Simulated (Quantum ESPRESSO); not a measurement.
The system is Cu2S.

```
CELL_PARAMETERS angstrom
0.00000 2.77648 2.77648
2.77648 0.00000 2.77648
2.77648 2.77648 0.00000
ATOMIC_POSITIONS crystal
Cu 0.25000 0.25000 0.25000
Cu 0.75000 0.75000 0.75000
S 0.00000 0.00000 0.00000
```

The cell comes from a database or a generator and needn't be the stable form of this composition.

- Program: Quantum ESPRESSO 7.5
- Task: single point
- Functional: PBE
- Potentials or basis: SSSP 1.3 efficiency PBE
- Cutoff: 748 eV
- Density cutoff: 5987 eV
- k mesh: 8 × 8 × 8
- Occupations: fermi-dirac, width 0.05 eV
- Spin: no spin polarisation

On this cell: pressure 1.0 GPa; largest force zero by symmetry; band gap on the k mesh none (metal or under the smearing width).

The same run follows on a disturbed copy (atoms moved at random, drawn with an rms of 0.05 Å):

```
Cu S
1.0
     0.00000    2.77648    2.77648
     2.77648    0.00000    2.77648
     2.77648    2.77648    0.00000
Cu S
2 1
Direct
  0.23940 0.24252 0.26312
  0.74877 0.74717 0.74518
  0.99182 0.00534 0.00181
```

Task: What does the disturbed cell give?

Result: The energy (extrapolated to zero smearing) moves by +0.8 meV/atom; pressure 1.1 GPa; largest force 0.090 eV/Å; band gap on the k mesh none (metal or under the smearing width).

Forces on the atoms (eV/Å):
```
Cu  -0.065 -0.032  0.053
Cu   0.051  0.033 -0.057
S    0.014 -0.001  0.004
```

Stress tensor (GPa, compression positive):
```
 1.12  0.43 -0.23
 0.43  1.11 -0.47
-0.23 -0.47  1.12
```

Caveats: the run has no spin polarisation.

Cost: of two timed runs behind this (PBE single point; inputs of 3 atoms), the shorter needed 43 s of wall time and the longer 3.7 min, on one thread of Arm Neoverse V1. Launch command of the longer: `OMP_NUM_THREADS=1 pw.x -in pw.in > pw.out`. The hosts were shared with other jobs, which can slow a run.
